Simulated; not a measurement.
# MnRh (P4/mmm): single point with PBE

Aim: the single point of MnRh with PBE.

All numbers are computed with an electronic-structure code; they aren't measurements. Logs are shortened: lines on timing, memory, paths and dates and some standing lists are left out, and cuts for length are marked.

### Step 1. The crystal as given

Symmetry: P4/mmm, No. 123, tetragonal system. The conventional cell has a = 2.779 Å, b = 2.779 Å, c = 3.560 Å, α = 90.00°, β = 90.00°, γ = 90.00°. Rh (site symmetry 4/mmm) has 8 Mn at 2.65 Å and 4 Rh at 2.78 Å as nearest neighbours. Mn (site symmetry 4/mmm) has 8 Rh at 2.65 Å and 4 Mn at 2.78 Å as nearest neighbours.

### Step 2. Single point, PBE, collinear spin, ferromagnetic start

input.yaml reads:

```yaml
crystal:
  lattice:
    - [2.7789296501, 0.0, 0.0]
    - [0.0, 2.7789296501, 0.0]
    - [0.0, 0.0, 3.56]
  atoms:
    - { symbol: Rh, position: [0.5, 0.5, 0.5], spin: 0.6 }
    - { symbol: Mn, position: [0.0, 0.0, 0.0], spin: 4.0 }
hamiltonian:
  xc: pbe
  pseudopotentials: { kind: paw }
magnetization:
  spin_polarized: true
kpoints:
  mp_grid: { grid: [10, 10, 8] }
scf:
  occupations: { method: gaussian, width: 0.028 }
output:
  forces: true
  stress: true
  eigenvalues: true
```

Potentials or basis: built-in PAW.

Started as:

```
$ dft run input.yaml --threads 2 --pin off --max-ram 5632MiB --backend cpu --events-out ev --progress --plain --runs-dir out
```

The log of the run:

```text
Warning: RAYON_NUM_THREADS=2 ignored (pool sized by the plan → 2); use --threads N
Engine: dft, aarch64-unknown-linux-gnu
Pseudopotentials: kind: paw
Pseudopotential: Rh, paw, valence charge 17, recommended cutoff 420 eV (normal), Rh.paw
Pseudopotential: Mn, paw, valence charge 15, recommended cutoff 420 eV (normal), Mn.paw
Functional definition: PBE
  parameter kappa = 0.804
  parameter beta = 0.06672455060314922
  exchange = pbe_x(kappa = kappa, mu = beta*pi^2/3)
  correlation = pbe_c(beta = beta)
Crystal: 2 atoms, lattice volume = 27.492 Å³
Basis set: ecut = 420 eV, 543 PW (Γ), exchange–correlation on 40×40×48 points (8 copies of the dense FFT grid, shifted against one another)
Bands: 23, of which v1, the nominal top of the filled ones, is band 16 counted from 1 (15 counted from 0)
Symmetry: 16 space group operations
Space group: P4/mmm (ITA 123), of the structure as read, at distance tolerance 3.0e-5 Å
Magnetic group: BNS 123.339 (UNI 999), of the structure as read, at distance tolerance 3.0e-5 Å
k-points: 105 of 800
Non-local potential: Rh, projectors of the file, l = 0: 3, l = 1: 2, l = 2: 2, l = 3: 1
Non-local potential: Mn, projectors of the file, l = 0: 3, l = 1: 2, l = 2: 3, l = 3: 1
PAW form: soft (Blöchl's): semilocal exchange-correlation on the pseudo side does not see the compensation charge
PAW one-centre angular grid: Rh, 590 points (default); XC on 64 Gauss nodes
PAW one-centre angular grid: Mn, 590 points (default); XC on 64 Gauss nodes
Initial density: superposition of atomic densities (chi_scale 0.1, normalization cell)
Starting moments: Σ|m| = 4.6 μB on 2 of 2 sites
Initial wavefunctions: pseudopotential atomic-orbital guess
Functional: x = pbe(κ = 0.804, μ = 0.2195149727645171), c = pbe(β = 0.06672455060314922)
SCF iter   1: F=—  HF=-10302.758416 eV  |F-HF|=—  |Δ(HF+E_count)|=         —  Δρ=9.78e-2 (↑9.78e-2 ↓5.27e-2)  dr2=2.94e0  dr2_m=8.96e-1  M=3.009 μB ∫|m|=3.167 μB  β_m=0.30  ethr=3.10e-3  ⟨swp⟩=4.9  Hψ=18729  notcnv=0
Mixer restart at iter 1: flushing history
preconditioner: auto → none  [metal: Δε(μ)=0.003 eV  Ē_g=8.929 eV  σ=0.028 eV  W_gap=0.07  n_scr=6 (ndim 8)  ℏωp=28.3 eV  f_vac=0.000  D(μ)=2.46/eV (n_scr^D=28)  sad-step TF]
SCF iter   2: F=—  HF=-10301.879208 eV  |F-HF|=—  |Δ(HF+E_count)|=   8.79e-1  Δρ=5.05e-2 (↑5.05e-2 ↓3.20e-2)  dr2=1.12e0  dr2_m=2.25e-1  M=3.174 μB ∫|m|=3.351 μB  β_m=0.46  ethr=3.10e-3  ⟨swp⟩=2.0  Hψ=7621  notcnv=0  defer=401
SCF iter   3: F=—  HF=-10301.887726 eV  |F-HF|=—  |Δ(HF+E_count)|=   8.52e-3  Δρ=2.53e-2 (↑2.53e-2 ↓1.89e-2)  dr2=5.55e-1  dr2_m=1.37e-2  M=3.331 μB ∫|m|=3.472 μB  β_m=0.36  ethr=3.10e-3  ⟨swp⟩=2.4  Hψ=8013  notcnv=0  defer=402
SCF iter   4: F=—  HF=-10301.780226 eV  |F-HF|=—  |Δ(HF+E_count)|=   1.07e-1  Δρ=8.65e-3 (↑8.65e-3 ↓8.25e-3)  dr2=1.83e-2  dr2_m=7.51e-3  M=3.307 μB ∫|m|=3.490 μB  β_m=0.54  ethr=1.74e-3  ⟨swp⟩=2.0  Hψ=7595  notcnv=0  defer=393
SCF iter   5: F=—  HF=-10301.846752 eV  |F-HF|=—  |Δ(HF+E_count)|=   6.65e-2  Δρ=1.54e-3 (↑1.54e-3 ↓1.53e-3)  dr2=1.68e-3  dr2_m=3.01e-4  M=3.317 μB ∫|m|=3.497 μB  β_m=0.58  ethr=5.71e-5  ⟨swp⟩=2.5  Hψ=9565  notcnv=0  defer=393
SCF iter   6: F=—  HF=-10301.851784 eV  |F-HF|=—  |Δ(HF+E_count)|=   5.03e-3  Δρ=2.48e-3 (↑2.48e-3 ↓6.50e-4)  dr2=1.65e-3  dr2_m=3.51e-4  M=3.334 μB ∫|m|=3.510 μB  β_m=0.69  ethr=5.25e-6  ⟨swp⟩=2.2  Hψ=7179  notcnv=0  defer=393
SCF iter   7: F=—  HF=-10301.853147 eV  |F-HF|=—  |Δ(HF+E_count)|=   1.36e-3  Δρ=4.43e-4 (↑2.32e-4 ↓4.43e-4)  dr2=9.31e-5  dr2_m=1.09e-5  M=3.335 μB ∫|m|=3.509 μB  β_m=0.71  ethr=5.16e-6  ⟨swp⟩=2.0  Hψ=7375  notcnv=0  defer=393
SCF iter   8: F=—  HF=-10301.853264 eV  |F-HF|=—  |Δ(HF+E_count)|=   1.16e-4  Δρ=2.06e-4 (↑2.06e-4 ↓1.95e-4)  dr2=4.74e-6  dr2_m=8.80e-6  M=3.335 μB ∫|m|=3.509 μB  β_m=0.79  ethr=2.91e-7  ⟨swp⟩=2.1  Hψ=6569  notcnv=0  defer=393
SCF iter   9: F=—  HF=-10301.853266 eV  |F-HF|=—  |Δ(HF+E_count)|=   2.19e-6  Δρ=1.06e-4 (↑1.06e-4 ↓4.50e-5)  dr2=1.04e-6  dr2_m=1.38e-6  M=3.335 μB ∫|m|=3.509 μB  β_m=0.90  ethr=1.48e-8  ⟨swp⟩=2.1  Hψ=6773  notcnv=0  defer=393
SCF iter  10: F=—  HF=-10301.853266 eV  |F-HF|=—  |Δ(HF+E_count)|=   1.28e-7  Δρ=3.20e-5 (↑3.20e-5 ↓2.60e-5)  dr2=1.25e-6  dr2_m=7.27e-9  M=3.335 μB ∫|m|=3.509 μB  β_m=0.89  ethr=3.24e-9  ⟨swp⟩=2.2  Hψ=6566  notcnv=0  defer=392
SCF iter  11: F=—  HF=-10301.853266 eV  |F-HF|=—  |Δ(HF+E_count)|=   5.21e-8  Δρ=4.25e-6 (↑4.25e-6 ↓1.23e-6)  dr2=7.63e-9  dr2_m=9.61e-10  M=3.335 μB ∫|m|=3.509 μB  β_m=0.93  ethr=3.24e-9  ⟨swp⟩=1.8  Hψ=5649  notcnv=0  defer=392
SCF iter  12: F=-10301.853266 eV  HF=-10301.853266 eV  |F-HF|=1.52e-9  |Δ(HF+E_count)|=  5.71e-10  Δρ=1.17e-6 (↑9.62e-7 ↓1.17e-6)  dr2=1.64e-9  dr2_m=8.24e-12  M=3.335 μB ∫|m|=3.509 μB  ethr=2.38e-11  ⟨swp⟩=6.6  Hψ=17750  notcnv=0
SCF 1 converged in 12 iterations: F = -10301.853266 eV  dr2 = 1.64e-9
SCF converged after 12 iterations
Magnetization: 3.3348 μB (17.6674 up, 14.3326 down)
Absolute magnetization: 3.5052 μB (∫|ρ↑−ρ↓|, with the PAW one-centre terms)
Spin contamination: 0.1857 ħ² per cell (⟨S²⟩ above its minimum at these occupations)
Per-site moments (μB) at R_I (Å): [(0.06695266004880691, 1.093679399515088), (3.2030618734754026, 1.093679399515088)]
Free energy (F): -10301.853266 eV
Harris-Foulkes:  -10301.853266 eV  (|F-HF|=1.52e-9)
Internal energy: -10301.852459 eV  (E = F + TS)
E sigma→0 (E₀):  -10301.852863 eV
Entropy (-TS):   -0.000807 eV (-0.403 meV/atom)
Fermi energy:    18.962970 eV
--- Per-component energies (eV) ---
  E_band       = -316.985065
  E_kinetic    = 875.234101
  E_local      = -3402.380530  (includes V_loc(G=0)·N_el)
  E_nonlocal   = 599.313661
  E_hartree    = 1302.761140
  E_xc         = -335.034078
  E_vxc        = -423.321681  (∫ρ·V_xc dr)
  E_paw        = -4888.269739  (= ΣΔE_a)
  E_vpaw       = -571.354466  (= ΣTr[D̂ρ^β])
  E_aug_tail   = 0.000853  (compensation charges beyond the density's cutoff)
  E_ewald      = -4453.477867
  E_smearing   = -0.000807  (= −TS)
  E_closure    = -0.000000  (closes the sum)
  Σ components = -10301.853266   (vs F -10301.853266, Δ=0.00e0)
--- Forces (eV/Å), atoms counted from 1 ---
  atom   1  Rh     0.00000000    -0.00000000    -0.00000000
  atom   2  Mn    -0.00000000     0.00000000     0.00000000
  max |Σ_I F_I| component: 1.40e-28 eV/Å
--- Stress (GPa, compression-positive) ---
        2.136176      -0.000000       0.000000
       -0.000000       2.136176      -0.000000
        0.000000      -0.000000      -4.198500
  P = ⅓ Tr σ = 0.0246 GPa (0.246 kbar)
--- Band table (eV; the first three rows and the last of 210) ---
  k-point 0 ↑: bands = ["-61.9193", "-59.5105", "-30.6458", "-30.5985", "-30.5985", "-27.3956", "-27.2475", "-27.2475", "10.9749", "13.4663", "13.8105", "16.2480", "16.2480", "16.7896", "17.3971", "18.0622", "19.1835", "19.4602", "19.4602", "23.0155", "30.5385", "30.5385", "30.9806"]
  k-point 1 ↑: bands = ["-61.9191", "-59.5107", "-30.6446", "-30.5980", "-30.5980", "-27.4009", "-27.2481", "-27.2481", "11.1972", "13.5643", "13.9013", "16.3235", "16.3235", "16.6588", "17.4430", "17.9761", "19.1273", "19.2521", "19.2521", "22.0991", "30.9835", "30.9835", "32.0438"]
  k-point 2 ↑: bands = ["-61.9185", "-59.5111", "-30.6417", "-30.5967", "-30.5967", "-27.4139", "-27.2496", "-27.2496", "11.8320", "13.8030", "14.1628", "16.3021", "16.5501", "16.5501", "17.5685", "17.7407", "18.7288", "18.7288", "18.9771", "20.2802", "32.2023", "32.2023", "34.0965"]
  k-point 104 ↓: bands = ["-59.3759", "-58.3696", "-27.4328", "-27.4328", "-27.2645", "-27.2383", "-27.2383", "-27.2063", "14.4159", "15.2499", "15.2499", "17.4317", "18.1552", "18.1552", "18.3952", "19.9005", "20.9587", "21.8854", "27.8345", "27.8345", "28.2971", "28.2971", "28.9642"]
```

Run time: 6.5 s. Hardware: 2 threads of Arm Neoverse V1, shared host; peak memory 0.4 GiB.

What came out:

```
Free energy            : -10301.8533 eV
Pressure               : 0.0 GPa
Band gap on the k mesh : none (metal or under the smearing width)
Net moment             : 3.33 μB per cell
Absolute moment        : 3.51 μB per cell
Site moments           : Rh +0.07; Mn +3.20 μB
```

Stress tensor (GPa, compression positive):
```
 2.14  0.00  0.00
 0.00  2.14  0.00
 0.00  0.00 -4.20
```

Levels at points of the mesh, in eV from the Fermi level:
Spin up:
```
              k point  band 16  band 17  band 18  band 19  band 20  band 21
   (0.00, 0.00, 0.00)    -0.90     0.22     0.50     0.50     4.05    11.58
  (0.00, 0.00, -0.50)    -1.41    -1.41    -1.15    -1.10    -0.26    15.83
  (0.00, -0.50, 0.00)    -1.73    -1.38    -0.88     0.75     2.46    12.08
 (0.00, -0.50, -0.50)    -0.08     0.24     0.26     0.41     0.42     7.04
 (-0.50, -0.50, 0.00)     0.62     0.62     0.79     1.86     1.86     9.27
(-0.50, -0.50, -0.50)    -0.75    -0.69     0.80     8.12     8.12     8.53
```
Spin down:
```
              k point  band 12  band 13  band 14  band 15  band 16  band 17
   (0.00, 0.00, 0.00)    -1.82    -1.82    -0.49     0.35     1.66     2.35
  (0.00, 0.00, -0.50)    -1.42    -1.42    -0.92    -0.55    -0.25     1.10
  (0.00, -0.50, 0.00)    -2.75    -1.72    -0.92    -0.37    -0.07     1.01
 (0.00, -0.50, -0.50)    -1.95    -1.53     0.32     0.62     0.70     1.21
 (-0.50, -0.50, 0.00)    -4.04     0.93     1.66     2.29     2.29     2.58
(-0.50, -0.50, -0.50)    -1.53    -0.81    -0.81    -0.57     0.94     2.00
```
